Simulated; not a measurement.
# CuCl: stress in a strained cell, part 2 of 2

CuCl is deformed so: equal xx and yy strain of +3 %. What stress and forces result, by LAPW, PAW and all-electron datasets made for the crystal?

DFT PBE; a database cell (COD). «Crystal datasets» are all-electron PAW datasets made for this crystal. The steps go on from the part before.

**5. Datasets made for this crystal**

Contents of input.yaml:

```yaml
crystal:
  lattice:
    - [4.0273002993, 0.0, 0.0]
    - [-2.0136501497, 3.4877443679, 0.0]
    - [0.0, 0.0, 6.42]
  atoms:
    - { symbol: Cu, position: [0.3333333333, 0.6666666667, 0.0] }
    - { symbol: Cu, position: [0.6666666667, 0.3333333333, 0.5] }
    - { symbol: Cl, position: [0.3333333333, 0.6666666667, 0.385] }
    - { symbol: Cl, position: [0.6666666667, 0.3333333333, 0.885] }
kpoints:
  mp_grid: { grid: [12, 12, 7] }
scf:
  occupations: { method: fermi_dirac, width: 0.03 }
hamiltonian:
  xc: pbe
  pseudopotentials: { kind: all_electron, datasets: crystal }
output:
  forces: true
  stress: true
  eigenvalues: true
  efg: { contact_densities: true }
```

Launch:

```
dft run input.yaml --threads 1 --pin off --max-ram 6144MiB --backend cpu --events-out ev --progress --plain --runs-dir out
```

The program printed:

```text
hamiltonian.pseudopotentials.datasets: crystal makes datasets for this crystal and solves the spheres of its atoms anew in each pass: cutoff 260.0 eV, the density's 1040.0 eV; for an error of 0.50 meV an atom under PBE, 2.0 meV for the cell; an energy difference from a run of another recipe may be off by several times the error for the cell, under r2SCAN by more, where some 0.1 meV an atom stays at smaller errors; Cl in spheres of 1.138 Å, 7 of its electrons in bands; Cu in spheres of 1.296 Å, 11 of its electrons in bands, 8 on its site; only band paths and densities of states list, in semicore columns, the levels of the semicore shells that are solved separately: 3s of Cu, 3p of Cu
Engine: dft
Pseudopotentials: kind: all_electron
Pseudopotential: Cu, paw, valence charge 19, recommended cutoff 260 eV (normal), Koelling and Harmon's equation, gaussian nucleus
Pseudopotential: Cl, paw, valence charge 7, recommended cutoff 260 eV (normal), Koelling and Harmon's equation, gaussian nucleus
Functional definition: PBE
  parameter kappa = 0.804
  parameter beta = 0.06672455060314922
  exchange = pbe_x(kappa = kappa, mu = beta*pi^2/3)
  correlation = pbe_c(beta = beta)
Crystal: 4 atoms, lattice volume = 90.177 Å³
Basis set: ecut = 260 eV, 857 PW (Γ), exchange–correlation on 48×48×72 points (8 copies of the dense FFT grid, shifted against one another)
Bands: 22, of which v1, the nominal top of the filled ones, is band 18 counted from 1 (17 counted from 0)
Symmetry: 12 space group operations
Space group: P63mc (ITA 186), of the structure as read, at distance tolerance 4.5e-5 Å
k-points: 76 of 1008 (time reversal used)
Non-local potential: Cu, projectors of the file, l = 0: 1, l = 1: 1, l = 2: 2
Non-local potential: Cl, projectors of the file, l = 0: 1, l = 1: 1, l = 2: 2
PAW form: soft (Blöchl's): semilocal exchange-correlation on the pseudo side does not see the compensation charge
PAW one-centre angular grid: Cu, 590 points (default); XC on its mesh's 1907 points in the sphere
PAW one-centre angular grid: Cl, 110 points (default); XC on its mesh's 1917 points in the sphere
Initial density: superposition of atomic densities (neutral atoms: chi_scale 0, normalization atom)
Initial wavefunctions: pseudopotential atomic-orbital guess
Functional: x = pbe(κ = 0.804, μ = 0.2195149727645171), c = pbe(β = 0.06672455060314922)
iter 1 solved again at ethr=4.04e-3 eV; its pass at ethr=1.00e-1 eV (dr2=1.45e0 eV) is discarded
SCF iter   1: F=—  HF=-115186.303179 eV  |F-HF|=—  |Δ(HF+E_count)|=         —  Δρ=3.09e-2  dr2=1.31e0  ethr=4.04e-3  ⟨swp⟩=4.2  Hψ=8917  notcnv=0
preconditioner: auto → Resta (q_TF=auto, 2.341 Å⁻¹)  ε∞=9.8  [insulator: Δε(μ)=0.114 eV  Ē_g=7.894 eV  σ=0.030 eV  W_gap=0.66  n_scr=22 (ndim 8)  ℏωp=23.5 eV  f_vac=0.055  D(μ)=0.22/eV (n_scr^D=0)  ε∞_Penn≈9.8]
SCF iter   2: F=—  HF=-115186.112717 eV  |F-HF|=—  |Δ(HF+E_count)|=   1.90e-1  Δρ=1.45e-2  dr2=1.60e-1  ethr=3.65e-3  ⟨swp⟩=3.1  Hψ=4390  notcnv=0  defer=1
SCF iter   3: F=—  HF=-115186.035122 eV  |F-HF|=—  |Δ(HF+E_count)|=   7.76e-2  Δρ=1.31e-2  dr2=1.97e-1  ethr=4.43e-4  ⟨swp⟩=4.1  Hψ=4772  notcnv=0  defer=2
iter 4 solved again at ethr=2.78e-5 eV; its pass at ethr=4.43e-4 eV (dr2=1.00e-2 eV) is discarded
SCF iter   4: F=—  HF=-115185.991349 eV  |F-HF|=—  |Δ(HF+E_count)|=   4.38e-2  Δρ=3.92e-3  dr2=1.01e-2  ethr=2.78e-5  ⟨swp⟩=2.3  Hψ=8136  notcnv=0  defer=4
SCF iter   5: F=—  HF=-115185.994888 eV  |F-HF|=—  |Δ(HF+E_count)|=   3.54e-3  Δρ=2.76e-3  dr2=5.56e-3  ethr=2.78e-5  ⟨swp⟩=2.1  Hψ=3113  notcnv=0  defer=1
SCF iter   6: F=—  HF=-115185.998286 eV  |F-HF|=—  |Δ(HF+E_count)|=   3.40e-3  Δρ=9.40e-4  dr2=1.08e-3  ethr=1.54e-5  ⟨swp⟩=3.1  Hψ=3539  notcnv=0  defer=5
SCF iter   7: F=—  HF=-115185.998634 eV  |F-HF|=—  |Δ(HF+E_count)|=   3.48e-4  Δρ=1.92e-4  dr2=6.73e-5  ethr=3.01e-6  ⟨swp⟩=3.0  Hψ=4304  notcnv=0  defer=2
SCF iter   8: F=—  HF=-115185.998745 eV  |F-HF|=—  |Δ(HF+E_count)|=   1.11e-4  Δρ=1.28e-4  dr2=1.73e-5  ethr=1.87e-7  ⟨swp⟩=3.0  Hψ=3775  notcnv=0  defer=1
SCF iter   9: F=—  HF=-115185.998791 eV  |F-HF|=—  |Δ(HF+E_count)|=   4.66e-5  Δρ=5.87e-5  dr2=2.95e-6  ethr=4.79e-8  ⟨swp⟩=3.1  Hψ=4206  notcnv=0  defer=1
SCF iter  10: F=—  HF=-115185.998792 eV  |F-HF|=—  |Δ(HF+E_count)|=   2.85e-7  Δρ=1.17e-5  dr2=1.38e-7  ethr=8.19e-9  ⟨swp⟩=3.9  Hψ=4184  notcnv=0
SCF iter  11: F=-115185.998792 eV  HF=-115185.998792 eV  |F-HF|=1.72e-8  |Δ(HF+E_count)|=   2.24e-7  Δρ=4.56e-6  dr2=2.14e-8  ethr=3.82e-10  ⟨swp⟩=3.0  Hψ=4000  notcnv=0
SCF 1 converged in 11 iterations: F = -115185.998792 eV  dr2 = 2.14e-8
  Residual-converged pass: ⟨swp⟩=4.0  Hψ=4765  notcnv=0  max |occ|·‖R‖ = 6.5e-6 eV (tolerance 6.7e-6 eV)  dr2=2.15e-8  dr2_onsite=2.49e-8  max |Δocc| = 1.6e-10
SCF converged after 11 iterations
Free energy (F): -115185.998792 eV
Harris-Foulkes:  -115185.998792 eV  (|F-HF|=1.72e-8)
Internal energy: -115185.998785 eV  (E = F + TS)
E sigma→0 (E₀):  -115185.998788 eV
Entropy (-TS):   -0.000007 eV (-0.002 meV/atom)
Past the cutoff: the bands carry plane waves up to 1.75 times it, of which those up to 1.5 times it add -0.000353 eV an atom, each by itself; the spheres take 0.000488 eV an atom off the energy for waves past 1.75 times it
By the cutoff:   a pressure is off by up to 0.009 GPa (1.2 times the spheres' own share and the shells' term, over an atom's volume, and 0.004 GPa: a bound that held against runs at twice the plane waves)
Past the cutoffs: a stress includes 0.0038 GPa for waves and charges beyond them, in addition to the slope of what the spheres take
In the spheres:  the bands' charges fall short by 4.8e-7 e at most (sound up to 1e-3), those of shells solved beside the bands by 4.4e-8 e (sound up to 5e-4)
Fermi energy:    6.296644 eV
--- Per-component energies (eV) ---
  The terms above E_closure are by the made datasets' own strengths, without shells solved beside the bands.
--- Forces (eV/Å), atoms counted from 1 ---
  atom   1  Cu    -0.00000000    -0.00000000     0.01676235
  atom   2  Cu     0.00000000     0.00000000     0.01676235
  atom   3  Cl     0.00000000     0.00000000    -0.01675134
  atom   4  Cl    -0.00000000     0.00000000    -0.01675134
  max |Σ_I F_I| component: 2.20e-5 eV/Å
--- Stress (GPa, compression-positive) ---
       -4.594153       0.000000       0.000000
        0.000000      -4.594153       0.000000
        0.000000      -0.000000      -3.591368
  P = ⅓ Tr σ = -4.2599 GPa (-42.599 kbar)
  It holds what live shells' own plane waves past their cutoff add
--- PAW observables at the nuclei: V_zz in 10²¹ V/m², potentials from the cell's mean, atoms counted from 1 ---
  atom   1  Cu V_zz =    +0.293241   η = 0.0000   by run symmetry: allowed
            electrostatic potential = -3752.769814 V   contact ρ = 147603.088327 e/Å³
  atom   2  Cu V_zz =    +0.293241   η = 0.0000   by run symmetry: allowed
            electrostatic potential = -3752.769814 V   contact ρ = 147603.088327 e/Å³
  atom   3  Cl V_zz =    -1.096890   η = 0.0000   by run symmetry: allowed
            electrostatic potential = -1773.213222 V   contact ρ = 24120.304083 e/Å³
  atom   4  Cl V_zz =    -1.096890   η = 0.0000   by run symmetry: allowed
            electrostatic potential = -1773.213222 V   contact ρ = 24120.304083 e/Å³
--- Band table (eV; the first three rows and the last of 76) ---
  k-point 0: bands = ["-10.3605", "-10.0240", "0.2273", "1.5422", "1.5422", "1.6181", "1.6181", "1.7864", "4.8646", "4.8646", "5.0319", "5.0319", "5.0767", "5.6952", "5.6952", "5.9255", "6.0798", "6.0798", "6.4411", "8.4368"]
  k-point 1: bands = ["-10.3447", "-10.0415", "0.2855", "1.5454", "1.5454", "1.6137", "1.6137", "1.6765", "4.8754", "4.8754", "5.0271", "5.0271", "5.1173", "5.7110", "5.7110", "5.8224", "6.0585", "6.0585", "6.6892", "8.4285"]
  k-point 2: bands = ["-10.2998", "-10.0901", "0.4552", "1.3983", "1.5546", "1.5546", "1.6018", "1.6018", "4.9045", "4.9045", "5.0110", "5.0110", "5.2265", "5.6739", "5.7576", "5.7576", "5.9997", "5.9997", "7.1974", "8.3700"]
  k-point 75: bands = ["-9.9678", "-9.9678", "0.3743", "0.3743", "0.9677", "1.0633", "1.7147", "1.7147", "4.8038", "4.8339", "5.0114", "5.0114", "5.1748", "5.1935", "5.1935", "5.2041", "5.4699", "5.4699", "10.1857", "10.1857"]
```

It took 66 s on 1 thread of Arm Neoverse V1, shared host; peak memory 0.99 GiB.

Read from it: pressure -4.26 GPa; gap on the k mesh 0.36 eV; largest force 0.017 eV/Å; Vzz Cu1 0.29 (η = 0.00), Cl3 -1.10 (η = 0.00) (10²¹ V/m²).

**6. Stress and forces compared**

Stress (GPa, compression positive):

```tsv
method	xx	yy	zz	yz	xz	xy
LAPW	-4.59	-4.59	-3.59	0.00	0.00	0.00
PAW	-4.62	-4.62	-3.61	0.00	0.00	0.00
crystal datasets	-4.59	-4.59	-3.59	0.00	0.00	0.00
```

Forces (eV/Å):

```tsv
atom	LAPW x	LAPW y	LAPW z	PAW x	PAW y	PAW z	crystal datasets x	crystal datasets y	crystal datasets z
Cu1	0.000	0.000	0.017	0.000	0.000	0.017	0.000	0.000	0.017
Cu2	0.000	0.000	0.017	0.000	0.000	0.017	0.000	0.000	0.017
Cl3	0.000	0.000	-0.017	0.000	0.000	-0.016	0.000	0.000	-0.017
Cl4	0.000	0.000	-0.017	0.000	0.000	-0.016	0.000	0.000	-0.017
```

```
          method  pressure (GPa)  gap on the k mesh (eV)  largest force (eV/Å)  Vzz Cu1 (10²¹ V/m²)  Vzz Cl3 (10²¹ V/m²)  SCF cycles, all passes
            LAPW           -4.26                    0.36                 0.017                    –                    –                      10
             PAW           -4.28                    0.36                 0.017                 0.30                -1.11                       7
crystal datasets           -4.26                    0.36                 0.017                 0.29                -1.10                      11
```

**7. What came out**

The summary covers parts 1 to 2.

| quantity | value |
| --- | --- |
| pressure | LAPW -4.26, PAW -4.28, crystal datasets -4.26 GPa |
| largest shear or deviatoric stress (LAPW) | 0.67 GPa |

In words: The largest part of the stress beyond the pressure is 0.67 GPa in size, in the zz component; the atoms are carried along and not relaxed. No run of the undeformed cell stands beside it, so the pressure holds what the given cell had before the change. PAW: stress within 0.03 GPa of LAPW. Crystal datasets: stress within 0.01 GPa of LAPW.
